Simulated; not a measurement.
Sc$_{2}$BC$_{2}$: computed DOS

```cif
data_structure
_symmetry_space_group_name_H-M 'I4/mmm'
_symmetry_Int_Tables_number 139
_cell_length_a 3.3259
_cell_length_b 3.3259
_cell_length_c 10.6741
_cell_angle_alpha 90.000
_cell_angle_beta 90.000
_cell_angle_gamma 90.000
_cell_volume 118.07
loop_
_atom_site_label
_atom_site_type_symbol
_atom_site_symmetry_multiplicity
_atom_site_Wyckoff_symbol
_atom_site_fract_x
_atom_site_fract_y
_atom_site_fract_z
_atom_site_occupancy
Sc1 Sc 4 e 0.00000 0.00000 0.34759 1
B1 B 2 a 0.00000 0.00000 0.00000 1
C1 C 4 e 0.00000 0.00000 0.13816 1
```

The runs use the primitive cell with vectors (-1.663, 1.663, 5.337), (1.663, -1.663, 5.337), (1.663, 1.663, -5.337) Å, to which the k mesh refers.

The cell is COD entry 1521920, as deposited and not checked against the literature; nothing was relaxed.

Spin polarisation is left out, and whether a magnetic state lies lower isn't shown here.

The calculation used DFT, PBE, all-electron LAPW, scalar-relativistic.

Settings: a Γ-centred 9×9×12 k mesh, Fermi–Dirac smearing of 0.08 eV, basis error target 1 meV/atom, no spin polarisation; this mesh doesn't keep the crystal's whole symmetry, which leaves small spurious terms.

Which of the resolved shells contributes most within 0.3 eV of the Fermi level?

Sc 3d, with 63 % of all states there; C 2p follows with 16 %.

Where is the centre of the filled Sc 3d states between -14 eV and the top of the filled states?

-3.08 eV from the Fermi level.

Tabulate the density of states.

States per eV and cell, averaged over 0.4 eV, from -12.6 to 1.6 eV, with energies (bin centres) from the Fermi level; empty bins are left out. The partial columns, the largest 4 alone, are projections on Löwdin-orthogonalised atomic shells (those that the program's projection atoms carry: the occupied ones and, for some elements, an empty d or f shell; other empty shells have no column), summed over atoms of an element. Weights on diffuse s and p shells depend on that basis and aren't pure angular character.
```csv
E (eV),total,C 2p,Sc 3d,B 2p,C 2s
-12.5,0.82,0.06,0.02,0.01,0.32
-12.1,1.42,0.12,0.07,0.02,0.63
-11.7,2.63,0.21,0.27,0.03,1.28
-11.3,0.56,0.01,0.03,0.18,0.25
-10.9,1.67,0.03,0.12,0.57,0.82
-10.5,2.73,0.05,0.22,0.94,1.41
-6.1,0.02,0.01,0.00,0.00,0.00
-5.7,1.40,0.67,0.17,0.20,0.06
-5.3,2.35,1.05,0.40,0.29,0.21
-4.9,2.12,0.94,0.40,0.27,0.23
-4.5,2.91,1.38,0.40,0.65,0.18
-4.1,1.76,0.89,0.25,0.36,0.09
-3.7,2.58,1.38,0.43,0.51,0.09
-3.3,4.06,2.27,0.81,0.70,0.15
-2.9,2.87,1.57,0.69,0.48,0.06
-2.5,2.98,1.84,0.68,0.29,0.04
-2.1,1.79,1.14,0.43,0.14,0.02
-1.7,2.80,1.78,0.91,0.02,0.02
-1.3,1.15,0.73,0.38,0.01,0.01
-0.9,0.76,0.43,0.29,0.01,0.00
-0.5,1.37,0.40,0.76,0.16,0.00
-0.1,2.13,0.36,1.33,0.35,0.01
0.3,1.51,0.21,1.00,0.19,0.01
0.7,0.96,0.15,0.66,0.08,0.01
1.1,1.42,0.18,0.99,0.16,0.01
1.5,1.91,0.20,1.47,0.16,0.01
```

Timing: the run behind this (5 atoms in its input) took 5 min (wall time) on 2 threads (processor not recorded). The program was a development build.
